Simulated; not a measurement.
# BP: response to strain

BP is deformed so: equal xy, yz and zx engineering shear strains of +3 %. What stress and forces result, by LAPW, PAW and all-electron datasets made for the crystal?

Method: DFT PBE, scalar-relativistic.

### Step 1. Starting point

The structure is cubic, space group F-43m (No. 216). Conventional cell: a = 4.538 Å, b = 4.538 Å, c = 4.538 Å, α = 90.00°, β = 90.00°, γ = 90.00°. B (site symmetry -43m) is surrounded by 4 P at 1.97 Å. P (site symmetry -43m) is surrounded by 4 B at 1.97 Å.

Coordinates:

```xyz
2
Lattice="0.0000 2.2690 2.2690 2.2690 0.0000 2.2690 2.2690 2.2690 0.0000" Properties=species:S:1:pos:R:3 pbc="T T T"
B     0.0000    0.0000    0.0000
P     3.4035    3.4035    3.4035
```

Atoms are numbered in the order of the input: B1, P2.

### Step 2. The deformed structure

Space group F-43m before, R3m after.

### Step 3. LAPW, all electrons

File input.yaml:

```yaml
crystal:
  lattice:
    - [0.06807, 2.303035, 2.303035]
    - [2.303035, 0.06807, 2.303035]
    - [2.303035, 2.303035, 0.06807]
  atoms:
    - { symbol: B, position: [0.0, 0.0, 0.0] }
    - { symbol: P, position: [0.75, 0.75, 0.75] }
kpoints:
  mp_grid: { grid: [15, 15, 15] }
  band_path:
    path:
      - [0.0, 0.0, 0.0]
      - [-0.5, -0.5, -0.5]
      - [-0.5, -0.2428775097, -0.7571224903]
      - [-0.2428775097, 0.2428775097, -0.5]
      - [0.0, 0.0, -0.5]
      - [0.0, 0.0, 0.0]
      - [0.0, 0.3714387548, -0.3714387548]
      - [-0.3714387548, 0.0, -0.6285612452]
      - [-0.5, 0.0, -0.5]
    npoints: 5
scf:
  occupations: { method: fermi_dirac, width: 0.05 }
hamiltonian:
  xc: pbe
  pseudopotentials: { kind: all_electron, lapw: { basis_error: 0.001 } }
output:
  forces: true
  stress: true
  eigenvalues: true
```

Command:

```
$ dft run input.yaml --threads 1 --pin off --max-ram 3072MiB --backend cpu --events-out ev --progress --plain --runs-dir out
```

The log of the run, shortened:

```text
LAPW: plane waves up to 8.684 Å⁻¹, error target 1.0e-3 eV per atom; small_component_spin mean_spin; B in spheres of 0.897 Å, 5 of its electrons in bands, Dirac shells []; P in spheres of 1.049 Å, 13 of its electrons in bands, Dirac shells []
[...]
Pseudopotentials: kind: all_electron
Pseudopotential: B, LAPW, valence charge 5, Koelling and Harmon's equation, gaussian nucleus
Pseudopotential: P, LAPW, valence charge 13, Koelling and Harmon's equation, gaussian nucleus
Functional definition: PBE
[...]
Crystal: 2 atoms, lattice volume = 23.348 Å³
Basis set: ecut = 287.2870856114642 eV, 259 PW (Γ), FFT grids on a1−a3, a2−a3, a3, exchange–correlation at level 2
Bands: 13, of which v1, the nominal top of the filled ones, is band 9 counted from 1 (8 counted from 0)
Symmetry: 6 space group operations
Space group: R3m (ITA 160), of the structure as read, at distance tolerance 2.9e-5 Å
k-points: 344 of 3375 (time reversal used)
[...]
SCF iter   1: F=—  HF=-9986.664531 eV  |F-HF|=—  |Δ(HF+E_count)|=         —  Δρ=8.64e-2  dr2=1.96e0  ethr=1.09e-2  ⟨swp⟩=2.0  Hψ=33071  notcnv=0
[...]
the basis was enlarged: its passes take 160.4 KiB over the memory plan, 1 of 1 planned eigensolver slots
[...]
SCF iter   6: F=-9985.982468 eV  HF=-9985.982468 eV  |F-HF|=7.39e-8  |Δ(HF+E_count)|=   3.65e-6  Δρ=1.59e-5  dr2=3.13e-8  ethr=1.77e-8  ⟨swp⟩=3.0  Hψ=12051  notcnv=0
[...]
NSCF: frozen V_eff on 41 k-points
SCF converged after 6 iterations
Free energy (F): -9985.982468 eV
[...]
E sigma→0 (E₀):  -9985.982468 eV
Entropy (-TS):   -0.000000 eV (-0.000 meV/atom)
Fermi energy:    10.790141 eV
[...]
--- Forces (eV/Å), atoms counted from 1 ---
  atom   1  B     -0.17362555    -0.17362555    -0.17362555
  atom   2  P      0.17362382     0.17362382     0.17362382
[...]
--- Stress (GPa, compression-positive) ---
        1.649341      -5.902620      -5.902620
       -5.902620       1.649341      -5.902620
       -5.902620      -5.902620       1.649341
  P = ⅓ Tr σ = 1.6493 GPa (16.493 kbar)
--- Band table (eV; the first three rows and the last of 344) ---
  k-point 0: bands = ["-162.7585", "-158.1546", "-108.6371", "-108.6275", "-108.6275", "-5.2613", "10.0985", "10.2578", "10.2578", "12.9181", "13.9240", "13.9240", "17.7189"]
[...]
```

It took 35 s on 1 thread of Intel Xeon Platinum 8375C at 2.90GHz (Ice Lake), shared host; peak memory 0.5 GiB.

This run gives: pressure 1.65 GPa; gap 1.13 eV, indirect from Γ to F; largest force 0.301 eV/Å.

### Step 4. PAW with frozen cores

File input.yaml:

```yaml
crystal:
  lattice:
    - [0.06807, 2.303035, 2.303035]
    - [2.303035, 0.06807, 2.303035]
    - [2.303035, 2.303035, 0.06807]
  atoms:
    - { symbol: B, position: [0.0, 0.0, 0.0] }
    - { symbol: P, position: [0.75, 0.75, 0.75] }
kpoints:
  mp_grid: { grid: [15, 15, 15] }
scf:
  occupations: { method: fermi_dirac, width: 0.05 }
hamiltonian:
  xc: pbe
  pseudopotentials: { kind: paw }
output:
  forces: true
  stress: true
  eigenvalues: true
  efg: { contact_densities: true }
  write_density: true
  write_potential: true
  elf: true
  volumetric_format: npy
```

Command:

```
$ dft run input.yaml --threads 1 --pin off --max-ram 3072MiB --backend cpu --events-out ev --progress --plain --runs-dir out
```

The log of the run, shortened:

```text
[...]
Pseudopotentials: kind: paw
Pseudopotential: B, paw, valence charge 3, recommended cutoff 420 eV (normal)
Pseudopotential: P, paw, valence charge 5, recommended cutoff 420 eV (normal)
[... 1 set-up line as earlier in the session ...]
[...]
Crystal: 2 atoms, lattice volume = 23.348 Å³
Basis set: ecut = 420 eV, 465 PW (Γ), exchange–correlation on 48×48×48 points (8 copies of the dense FFT grid, shifted against one another)
Bands: 8, of which v1, the nominal top of the filled ones, is band 4 counted from 1 (3 counted from 0)
[... 2 set-up lines as earlier in the session ...]
k-points: 344 of 3375 (time reversal used)
[...]
SCF iter   1: F=—  HF=-912.407492 eV  |F-HF|=—  |Δ(HF+E_count)|=         —  Δρ=1.63e-3  dr2=5.27e-4  ethr=1.77e-3  ⟨swp⟩=6.1  Hψ=25681  notcnv=0
[...]
Entropy (-TS):   -0.000000 eV (-0.000 meV/atom)
Fermi energy:    9.852832 eV
[...]
--- Forces (eV/Å), atoms counted from 1 ---
  atom   1  B     -0.17408369    -0.17408369    -0.17408369
  atom   2  P      0.17408588     0.17408588     0.17408588
[...]
--- Stress (GPa, compression-positive) ---
        1.690551      -5.906287      -5.906287
       -5.906287       1.690551      -5.906287
       -5.906287      -5.906287       1.690551
  P = ⅓ Tr σ = 1.6906 GPa (16.906 kbar)
--- PAW observables at the nuclei: V_zz in 10²¹ V/m², potentials from the cell's mean, atoms counted from 1 ---
  atom   1  B  V_zz =    +0.330055   η = 0.0000   by run symmetry: allowed
            electrostatic potential = -326.108243 V   contact ρ = 486.117199 e/Å³
  atom   2  P  V_zz =    +1.389966   η = 0.0000   by run symmetry: allowed
            electrostatic potential = -1495.557498 V   contact ρ = 16015.901224 e/Å³
--- Band table (eV; the first three rows and the last of 344) ---
  k-point 0: bands = ["-6.1970", "9.1616", "9.3224", "9.3224", "11.9791", "12.9849", "12.9849", "16.7756"]
[...]
```

Wall time 9.5 s (1 thread of Intel Xeon Platinum 8375C at 2.90GHz (Ice Lake), shared host); peak memory 0.46 GiB.

This run gives: pressure 1.69 GPa; gap on the k mesh 1.13 eV (an odd mesh misses the zone boundary); largest force 0.302 eV/Å; Vzz B1 0.33 (η = 0.00), P2 1.39 (η = 0.00) (10²¹ V/m²).

The fields are shown in the conventional cell of this run's space group, carried over from its grid by interpolation.

Density in a lattice plane of the grid's cell (edges 3.16 and 8.10 Å, at 0.000 of the third edge), which holds B and P.

Ten even steps from '0' (0.04 e/Å³) to '9' (0.89 e/Å³):
```
6776545677
4444444444
1112232211
0001121100
0001222100
0012454210
0014797410
0024797420
0013565310
0001232100
0001111100
1111121111
5554333455
3686434686
0376323673
5663111366
9842000248
8641000146
7752111257
2675333576
```
Columns run along the first of these edges and rows up along the second, over one cell in 10 and 20 even steps from the bottom left corner. Atoms in the plane (fractional): B at (0.00, 0.00), P at (0.00, 0.25).

ELF in the same plane.

Ten even steps from ' ' (0.01) to '@' (0.95):
```
..==%%%%##**##%%%%==
==++####**++**####++
..::--====++====--::
      ::--==--::    
      ::--==--::    
    ..==######==..  
    --##@@@@@@##--  
  ..--##@@@@@@##--..
    ::++##%%##++::  
    ..--++++++--..  
      ..--==--..    
::------------------
==**####++==++####**
  --%%%%##++##%%%%--
    **%%**==**%%**  
--==****--::--****==
@@@@##==..  ..==##@@
@@@@##--..  ..--##@@
--==++++--::--++++==
  ..**%%**++**%%**..
```
Columns run along the first of these edges and rows up along the second, over one cell in 10 and 20 even steps from the bottom left corner. Atoms in the plane (fractional): B at (0.00, 0.00), P at (0.00, 0.25).

Both are smooth fields of the valence electrons: close to the nuclei they are not physical.

Outside the cores ELF peaks at 0.95 on the P–B line, 0.9 Å from P.

### Step 5. Datasets made for this crystal

Changes to input.yaml since step 4:

```diff
@@ -14,3 +14,3 @@
   xc: pbe
-  pseudopotentials: { kind: paw }
+  pseudopotentials: { kind: all_electron, datasets: crystal }
 output:
@@ -20,5 +20 @@
   efg: { contact_densities: true }
-  write_density: true
-  write_potential: true
-  elf: true
-  volumetric_format: npy
```

Command:

```
$ dft run input.yaml --threads 1 --pin off --max-ram 3072MiB --backend cpu --events-out ev --progress --plain --runs-dir out
```

The log of the run:

```text
hamiltonian.pseudopotentials.datasets: crystal makes datasets for this crystal and solves the spheres of its atoms anew in each pass: cutoff 300.0 eV, the density's 1500.0 eV; for an error of 0.50 meV an atom under PBE, 1.0 meV for the cell; an energy difference from a run of another recipe may be off by several times the error for the cell, under r2SCAN by more, where some 0.1 meV an atom stays at smaller errors; B in spheres of 0.931 Å, 3 of its electrons in bands; P in spheres of 1.005 Å, 5 of its electrons in bands, 8 on its site; only band paths and densities of states list, in semicore columns, the levels of the semicore shells that are solved separately: 2s of P, 2p of P
Engine: dft
[... 1 set-up line as earlier in the session ...]
Pseudopotential: B, paw, valence charge 3, recommended cutoff 300 eV (normal), Koelling and Harmon's equation, gaussian nucleus
Pseudopotential: P, paw, valence charge 13, recommended cutoff 300 eV (normal), Koelling and Harmon's equation, gaussian nucleus
[... 1 set-up line as earlier in the session ...]
  parameter kappa = 0.804
  parameter beta = 0.06672455060314922
  exchange = pbe_x(kappa = kappa, mu = beta*pi^2/3)
  correlation = pbe_c(beta = beta)
Crystal: 2 atoms, lattice volume = 23.348 Å³
Basis set: ecut = 300 eV, 289 PW (Γ), exchange–correlation on 48×48×48 points (8 copies of the dense FFT grid, shifted against one another)
Bands: 8, of which v1, the nominal top of the filled ones, is band 4 counted from 1 (3 counted from 0)
[... 2 set-up lines as earlier in the session ...]
k-points: 344 of 3375 (time reversal used)
Non-local potential: B, projectors of the file, l = 0: 1, l = 1: 1
Non-local potential: P, projectors of the file, l = 0: 1, l = 1: 1
PAW form: soft (Blöchl's): semilocal exchange-correlation on the pseudo side does not see the compensation charge
PAW one-centre angular grid: B, 110 points (default); XC on its mesh's 1953 points in the sphere
PAW one-centre angular grid: P, 110 points (default); XC on its mesh's 1887 points in the sphere
Initial density: superposition of atomic densities (neutral atoms: chi_scale 0, normalization atom)
Initial wavefunctions: pseudopotential atomic-orbital guess
Functional: x = pbe(κ = 0.804, μ = 0.2195149727645171), c = pbe(β = 0.06672455060314922)
iter 1 solved again at ethr=2.46e-2 eV; its pass at ethr=1.00e-1 eV (dr2=1.97e0 eV) is discarded
SCF iter   1: F=—  HF=-9986.500775 eV  |F-HF|=—  |Δ(HF+E_count)|=         —  Δρ=9.31e-2  dr2=2.19e0  ethr=2.46e-2  ⟨swp⟩=2.1  Hψ=16409  notcnv=0
preconditioner: auto → none  [insulator: Δε(μ)=1.840 eV  Ē_g=12.975 eV  σ=0.050 eV  W_gap=1.00  n_scr=0 (ndim 8)  ℏωp=21.7 eV  f_vac=0.000  D(μ)=0.00/eV (n_scr^D=0)  ε∞_Penn≈3.8]
iter 2 solved again at ethr=1.80e-3 eV; its pass at ethr=2.46e-2 eV (dr2=1.44e-1 eV) is discarded
SCF iter   2: F=—  HF=-9985.978506 eV  |F-HF|=—  |Δ(HF+E_count)|=   5.22e-1  Δρ=3.04e-2  dr2=1.53e-1  ethr=1.80e-3  ⟨swp⟩=2.9  Hψ=12487  notcnv=0  defer=31
SCF iter   3: F=—  HF=-9985.978918 eV  |F-HF|=—  |Δ(HF+E_count)|=   4.12e-4  Δρ=1.07e-2  dr2=2.00e-2  ethr=1.80e-3  ⟨swp⟩=2.4  Hψ=5645  notcnv=0  defer=6
SCF iter   4: F=—  HF=-9985.982084 eV  |F-HF|=—  |Δ(HF+E_count)|=   3.17e-3  Δρ=1.81e-3  dr2=3.94e-4  ethr=2.50e-4  ⟨swp⟩=2.7  Hψ=7480  notcnv=0  defer=44
SCF iter   5: F=—  HF=-9985.983475 eV  |F-HF|=—  |Δ(HF+E_count)|=   1.39e-3  Δρ=3.29e-4  dr2=1.70e-5  ethr=4.92e-6  ⟨swp⟩=3.0  Hψ=7026  notcnv=0  defer=1
SCF iter   6: F=—  HF=-9985.983494 eV  |F-HF|=—  |Δ(HF+E_count)|=   1.87e-5  Δρ=8.40e-5  dr2=3.63e-7  ethr=2.13e-7  ⟨swp⟩=2.1  Hψ=4177  notcnv=0
SCF iter   7: F=—  HF=-9985.983498 eV  |F-HF|=—  |Δ(HF+E_count)|=   3.63e-6  Δρ=2.00e-5  dr2=1.13e-7  ethr=4.54e-9  ⟨swp⟩=3.0  Hψ=5518  notcnv=0
SCF iter   8: F=-9985.983498 eV  HF=-9985.983498 eV  |F-HF|=1.61e-9  |Δ(HF+E_count)|=   4.12e-8  Δρ=5.00e-6  dr2=4.25e-9  ethr=1.41e-9  ⟨swp⟩=2.0  Hψ=4133  notcnv=0
SCF 1 converged in 8 iterations: F = -9985.983490 eV  dr2 = 4.25e-9
  Residual-converged pass: ⟨swp⟩=3.3  Hψ=5639  notcnv=0  max |occ|·‖R‖ = 5.3e-6 eV (tolerance 5.3e-6 eV)  dr2=3.96e-9  dr2_onsite=1.73e-9  max |Δocc| = 1.0e-10
SCF converged after 8 iterations
Free energy (F): -9985.983490 eV
Harris-Foulkes:  -9985.983490 eV  (|F-HF|=1.61e-9)
Internal energy: -9985.983490 eV  (E = F + TS)
E sigma→0 (E₀):  -9985.983490 eV
Entropy (-TS):   -0.000000 eV (-0.000 meV/atom)
Past the cutoff: the bands carry plane waves up to 1.75 times it, of which those up to 1.5 times it add -0.000336 eV an atom, each by itself; the spheres take 0.000156 eV an atom off the energy for waves past 1.75 times it
By the cutoff:   a pressure is off by up to 0.007 GPa (1.2 times the spheres' own share and the shells' term, over an atom's volume, and 0.004 GPa: a bound that held against runs at twice the plane waves)
Past the cutoffs: a stress includes 0.0032 GPa for waves and charges beyond them, in addition to the slope of what the spheres take
In the spheres:  the bands' charges fall short by 3.8e-6 e at most (sound up to 1e-3), those of shells solved beside the bands by 9.9e-9 e (sound up to 5e-4)
Fermi energy:    10.790157 eV
--- Per-component energies (eV) ---
  The terms above E_closure are by the made datasets' own strengths, without shells solved beside the bands.
--- Forces (eV/Å), atoms counted from 1 ---
  atom   1  B     -0.17363192    -0.17363192    -0.17363192
  atom   2  P      0.17361953     0.17361953     0.17361953
  max |Σ_I F_I| component: 1.24e-5 eV/Å
--- Stress (GPa, compression-positive) ---
        1.642201      -5.902668      -5.902668
       -5.902668       1.642201      -5.902668
       -5.902668      -5.902668       1.642201
  P = ⅓ Tr σ = 1.6422 GPa (16.422 kbar)
  It holds what live shells' own plane waves past their cutoff add
--- PAW observables at the nuclei: V_zz in 10²¹ V/m², potentials from the cell's mean, atoms counted from 1 ---
  atom   1  B  V_zz =    +0.332391   η = 0.0000   by run symmetry: allowed
            electrostatic potential = -326.144967 V   contact ρ = 486.136767 e/Å³
  atom   2  P  V_zz =    +1.381405   η = 0.0000   by run symmetry: allowed
            electrostatic potential = -1495.366838 V   contact ρ = 16028.838830 e/Å³
--- Band table (eV; the first three rows and the last of 344) ---
  k-point 0: bands = ["-5.2612", "10.0984", "10.2577", "10.2577", "12.9180", "13.9239"]
  k-point 1: bands = ["-5.1789", "9.6276", "9.9597", "10.1058", "13.1358", "14.1013"]
  k-point 2: bands = ["-4.9333", "8.2700", "9.6094", "9.7485", "13.5931", "14.3262"]
  k-point 343: bands = ["-2.2533", "1.2843", "8.2734", "8.6213", "14.6428", "15.3730"]
```

Wall time 20 s (1 thread of Intel Xeon Platinum 8375C at 2.90GHz (Ice Lake), shared host); peak memory 0.63 GiB.

This run gives: pressure 1.64 GPa; gap on the k mesh 1.13 eV (an odd mesh misses the zone boundary); largest force 0.301 eV/Å; Vzz B1 0.33 (η = 0.00), P2 1.38 (η = 0.00) (10²¹ V/m²).

### Step 6. Side by side

Stress (GPa, compression positive):

| method | xx | yy | zz | yz | xz | xy |
| --- | --- | --- | --- | --- | --- | --- |
| LAPW | 1.65 | 1.65 | 1.65 | -5.90 | -5.90 | -5.90 |
| PAW | 1.69 | 1.69 | 1.69 | -5.91 | -5.91 | -5.91 |
| crystal datasets | 1.64 | 1.64 | 1.64 | -5.90 | -5.90 | -5.90 |

Forces (eV/Å):

| atom | LAPW x | LAPW y | LAPW z | PAW x | PAW y | PAW z | crystal datasets x | crystal datasets y | crystal datasets z |
| --- | --- | --- | --- | --- | --- | --- | --- | --- | --- |
| B1 | -0.174 | -0.174 | -0.174 | -0.174 | -0.174 | -0.174 | -0.174 | -0.174 | -0.174 |
| P2 | 0.174 | 0.174 | 0.174 | 0.174 | 0.174 | 0.174 | 0.174 | 0.174 | 0.174 |

```
          method  pressure (GPa)  gap on the k mesh (eV)  largest force (eV/Å)  Vzz B1 (10²¹ V/m²)  Vzz P2 (10²¹ V/m²)  SCF cycles, all passes
            LAPW            1.65                    1.13                 0.301                   –                   –                       6
             PAW            1.69                    1.13                 0.302                0.33                1.39                       6
crystal datasets            1.64                    1.13                 0.301                0.33                1.38                       8
```

### Step 7. Outcome

```
                                 quantity                                           value
                                 pressure  LAPW 1.65, PAW 1.69, crystal datasets 1.64 GPa
largest shear or deviatoric stress (LAPW)                                        5.90 GPa
```

**Reading.** The largest part of the stress beyond the pressure is 5.90 GPa in size; the atoms are carried along and not relaxed. No run of the undeformed cell stands beside it, so the pressure holds what the given cell had before the change. PAW: stress within 0.04 GPa of LAPW, forces within 1 meV/Å. Crystal datasets: stress within 0.01 GPa of LAPW, forces within 1 meV/Å.
